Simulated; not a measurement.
**KZnAs: do energies and stresses tell the same story?**

Theory: DFT r2SCAN, scalar-relativistic, plane waves, PAW.

Settings: cutoff 500 eV, Γ-centred mesh 9×9×4 on the computed 6-atom cell, Gaussian smearing of 0.02 eV; no spin polarisation.

Relaxed cell: P6_3/mmc, a = 4.210 Å, b = 4.210 Å, c = 10.252 Å, α = 90.00°, β = 90.00°, γ = 120.00°, 6 atoms in the primitive cell. Whether it is the stable form of this composition wasn't checked.

Energies at zero smearing and pressures from the stress tensor, at volumes with shape and atoms relaxed:
| V (Å³/atom) | E − E(first) (meV/atom) | P (GPa) |
| --- | --- | --- |
| 24.657 | 0.00 | 2.23 |
| 25.444 | -7.90 | 1.03 |
| 26.231 | -10.35 | 0.00 |
| 27.018 | -8.13 | -0.88 |
| 27.805 | -1.88 | -1.64 |

Problem. Check P = −dE/dV between neighbouring volumes, and get the bulk modulus from the pressures alone.

Solution. With 1 eV/Å³ = 160.2 GPa:
```
middle V (Å³/atom)  −ΔE/ΔV (GPa) mean P (GPa)
            25.051         1.609         1.627
            25.838         0.499         0.514
            26.625        -0.453        -0.441
            27.412        -1.272        -1.262
```

The two differ by 0.02 GPa at most. The mean of two end pressures misses the average over a step by about ΔV² P″/12, up to 0.02 GPa here; with that taken off 0.00 GPa remains. Around V = 26.231 Å³/atom, the two neighbours give B = −V ΔP/ΔV = 26.231 × 1.91 / 1.574 = 31.9 GPa, against B0 = 31.7 GPa from the Birch–Murnaghan fit of the energies.

Wall times with 6 atoms in the input, where recorded: r2SCAN cell relaxation, 2.1 min; r2SCAN fixed-volume relaxation (4 runs), 2.1 to 2.2 min each; r2SCAN single point, 2.8 min. They ran on one thread (processor not recorded). This isn't a like-for-like benchmark. The program was a development build.
